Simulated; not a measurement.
Write the native input for the program that does the following.

```yaml
Task: phonons
Functional: PBEsol
Potentials_or_basis: all-electron LAPW, scalar-relativistic
Cutoff: 239 eV (chosen from the basis error)
Basis_error_allowed: 0.001 eV/atom
k_mesh: 8 × 8 × 8
Occupations: fermi-dirac, width 0.05 eV
Spin: no spin polarisation
```

LuSb:

```
Lu Sb
1.0
     0.00000    3.03933    3.03933
     3.03933    0.00000    3.03933
     3.03933    3.03933    0.00000
Lu Sb
1 1
Direct
  0.00000 0.00000 0.00000
  0.50000 0.50000 0.50000
```

The cell is a database's computed one.

One way to write it, as run:

input.yaml

```yaml
crystal:
  lattice:
    - [0.0, 3.0393308489, 3.0393308489]
    - [3.0393308489, 0.0, 3.0393308489]
    - [3.0393308489, 3.0393308489, 0.0]
  atoms:
    - { symbol: Lu, position: [0.0, 0.0, 0.0] }
    - { symbol: Sb, position: [0.5, 0.5, 0.5] }
kpoints:
  mp_grid: { grid: [8, 8, 8] }
scf:
  occupations: { method: fermi_dirac, width: 0.05 }
hamiltonian:
  xc: pbesol
  pseudopotentials: { kind: all_electron, lapw: { basis_error: 0.001 } }
output: {}
phonons:
  method: fd
  supercell: [1, 1, 1]
```

Potentials or basis: all-electron LAPW, scalar-relativistic.

Command:

```console
$ dft run input.yaml --threads 1 --pin off --max-ram 3072MiB --backend cpu --events-out ev --progress --plain --runs-dir out
```

It gave:

| Quantity | Value |
| --- | --- |
| Band gap on the k mesh | none (metal or under the smearing width) |
| Highest phonon frequency at Γ | 134 cm⁻¹ |

Caveat: a metal's response needs a denser mesh.

Run time: 55 s on 1 thread of AMD EPYC 7R43 64-Core Processor (Zen 3) (shared host), peak memory 0.44 GiB.
